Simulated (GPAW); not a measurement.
Runs of GPAW 26.7.0 on ZrSe2. It takes space group P-3m1 (No. 164, trigonal). The conventional cell has a = 3.798 Å, b = 3.798 Å, c = 6.192 Å, α = 90.00°, β = 90.00°, γ = 120.00°. Zr (site symmetry -3m) has 6 Se at 2.68 Å as nearest neighbours. Se (site symmetry 3m) has 3 Zr at 2.68 Å as nearest neighbours. 

```tsv
task	level	potentials or basis	spin	U	cell	k mesh	optimizer	fmax	max steps	band path	band points	gap on the mesh (eV)	pressure (GPa)	relaxed volume (Å³/atom)	largest force (eV/Å)
relaxation of cell and atoms	PBEsol+D3(BJ)	PAW data sets generated in the run's folder for this functional, pw	off	-	relaxed	6 × 6 × 3	BFGS	0.02 eV/Å	100	-	-	(b)	0.0	22.57	-
band structure	PBEsol	PAW data sets generated in the run's folder for this functional, pw	SOC, no magnetisation	-	as given	6 × 6 × 3	-	-	-	GMKGALHA,LM,KH	100	0.25	-1.3	-	0.05
band structure	LDA+U	the program's PAW data sets (release 1.2.1) made for this functional, pw	off	Zr d U = 3 eV	as given	6 × 6 × 3	-	-	-	GMKGALHA,LM,KH	60	0.78	-0.9	-	0.12
relaxation of cell and atoms	BLYP	PAW data sets generated in the run's folder for this functional, pw	off	-	relaxed	8 × 8 × 5	BFGS	0.02 eV/Å	100	-	-	0.74	0.0	40.03	0.01
band structure	r2SCAN	GPAW PAW data sets (gpaw-data 1.2.1), pw	off	-	as given	8 × 8 × 5	-	-	-	GMKGALHA,LM,KH	80	0.72	(a)	-	0.13
```

Alike in all rows: cutoff (eV) 600; smearing fermi-dirac 0.05 eV.

Problem. Estimate the missing entries.

Solution. (a) 1.2; (b) none.

Caveats: the real-space grid changes only in steps as the cell moves (some runs); the volume moved by -12 % from the deposited cell, more than functionals usually miss (some runs); spin-orbit coupling was added after a scalar SCF, so levels and gaps hold it while energy, forces, pressure and moments don't (some runs); this program's spin-orbit splittings come out too wide for heavy elements (some runs); the mesh misses the band edges, which the band path finds closer together (some runs); this functional lacks dispersion, which binds the layers, so the pressure and a relaxed spacing across them are unreliable (some runs); the volume moved by over 15 % at a fixed basis, so the end points are rough (some runs).

A k mesh can miss the band edges, and rows without SOC leave out spin-orbit coupling on Se, Zr.

Runs at the PBE level aren't shown here.

Wall-clock times with 3 atoms in the input: LDA+U band structure, 70 s; PBEsol band structure, 98 s; PBEsol+D3(BJ) cell relaxation, 2.7 min; r2SCAN band structure, 3.7 min; BLYP cell relaxation, 11 min. They ran on one thread of Arm Neoverse V2 or Intel Xeon Platinum 8488C (Sapphire Rapids). The times give a sense of scale, and aren't a controlled comparison. The hosts were shared, so the times are rough.
